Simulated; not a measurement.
The system is RbCl.

```
Rb Cl
1.0
     0.00000    3.27400    3.27400
     3.27400    0.00000    3.27400
     3.27400    3.27400    0.00000
Rb Cl
1 1
Cartesian
  0.0000 0.0000 0.0000
  3.2740 3.2740 3.2740
```

Base run:

- Program: an electronic-structure code
- Functional: r2SCAN
- Potentials or basis: all-electron LAPW, scalar-relativistic
- Cutoff: 130 eV (chosen from the basis error)
- Basis error allowed: 0.001 eV/atom
- k mesh: 7 × 7 × 7
- Occupations: fermi-dirac, width 0.05 eV
- Spin: no spin polarisation

Its results: band gap on the k mesh 5.65 eV, direct; pressure 0.5 GPa.

Question: The run is repeated on the same cell with these changes: functional from r2SCAN to PBEsol. What comes out?

Answer: Band gap on the k mesh 4.89 eV, direct; pressure 0.0 GPa.

r2SCAN gives the wider gap, since meta-GGAs in the generalised Kohn-Sham scheme recover part of the derivative discontinuity.

Wall times with 2 atoms in the input: PBEsol band structure, 9.1 s; r2SCAN band structure, 10 s. They ran on one thread of Intel Xeon Platinum 8375C (Ice Lake). This isn't a like-for-like benchmark. The hosts were shared with other jobs. The program was a development build.
